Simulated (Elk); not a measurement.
# MnSe under changes of volume

One of the cells (20.851 Å³/atom); the others are scaled copies at fixed shape and fractional positions:

```
CELL_PARAMETERS angstrom
0.00000 2.75240 2.75240
2.75240 0.00000 2.75240
2.75240 2.75240 0.00000
ATOMIC_POSITIONS crystal
Se 0.50000 0.50000 0.50000
Mn 0.00000 0.00000 0.00000
```

The cell is a database's computed one.

- Program: Elk 11.2.3 (patched build)
- Functional: PBEsol
- Potentials or basis: APW+lo converged
- rgkmax: 10
- k mesh: 8 × 8 × 8
- Occupations: fermi-dirac, width 0.05 eV
- Spin: collinear spin, ferromagnetic start
- Seed fields in the spheres: [0.0, 4.0] a.u.

```csv
volume (Å³/atom),energy over the lowest point (meV/atom),moment (μB per cell)
19.216,0.00,4.63
19.625,8.53,4.66
20.034,20.30,4.67
20.851,52.56,4.72
21.260,71.60,4.76
21.669,?,?
```

Question: What does the run at 21.669 Å³/atom give?

Answer: Energy over the lowest point 91.96 meV/atom; moment 4.80 μB per cell.

Worked out: A Birch-Murnaghan fit of order 3 (a polynomial in V^(-2/3)) to the other rows has its minimum at 18.68 Å³/atom, just outside them, with B0 = V·E''(V) = 99 GPa and B' = 7.3. It gives 92.21 meV/atom at 21.669 Å³/atom, against the run's 91.96. A parabola through the other rows of the moment, of slope 0.0913 μB per Å³/atom there, extrapolates to 4.79 μB, against the run's 4.80.

Energies are extrapolated to zero smearing.

Caveats: no other magnetic states were tried; a cell with one magnetic atom can't hold antiferromagnetic order, which such compounds often take.

Cost: 6 timed runs behind this (PBEsol equation of state; inputs of 2 atoms) needed 55 to 63 s of wall time each (median 60 s), on 4 threads of Intel Xeon Platinum 8488C (Sapphire Rapids). Launch command: `OMP_NUM_THREADS=4 elk`. The hosts were shared, so the times are rough.
